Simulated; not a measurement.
# MnPt3: the effect of functional

The system is MnPt3.

```
Pt Mn
1.0
     3.92583    0.00000    0.00000
     0.00000    3.92583    0.00000
     0.00000    0.00000    3.92583
Pt Mn
3 1
Direct
  0.50000 0.50000 0.00000
  0.50000 0.00000 0.50000
  0.00000 0.50000 0.50000
  0.00000 0.00000 0.00000
```

The cell isn't the ideal one: volume scaled by 1.02.

Alike in all runs:

- Program: an electronic-structure code
- Task: single point
- Potentials or basis: built-in PAW
- k mesh: 7 × 7 × 7
- Occupations: fermi-dirac, width 0.05 eV
- Spin: collinear spin, ferromagnetic start
- Starting moments: [0.0, 0.0, 0.0, 4.0] μB

Q: One run gave: pressure -3.2 GPa; moment 4.43 μB. Which functional did it use?
A. r2SCAN
B. PBEsol
C. LDA

A: A.

| functional | cutoff | pressure (GPa) | moment (μB) |
| --- | --- | --- | --- |
| LDA | 420 eV (not typed: the program's choice for these potentials) | -14.8 | 4.16 |
| PBEsol | 420 eV (not typed: the program's choice for these potentials) | -9.1 | 4.21 |
| r2SCAN | 500 eV (not typed: the program's choice for these potentials) | -3.2 | 4.43 |

Caveats: the PAW data sets come from PBE, with cores solved anew for the run's functional, which leaves a small shift of forces and pressure; the magnetic or orbital state may not be the lowest (some runs).

Runs at the PBE level aren't shown here.

Wall time of the runs with 4 atoms in the input: LDA single point, 6.8 s; PBEsol single point, 8.1 s; r2SCAN single point, 20 s. They ran on one thread of Intel Xeon at 2.3 GHz. The times give a sense of scale, and aren't a controlled comparison. The hosts were shared, and the program was a development build.
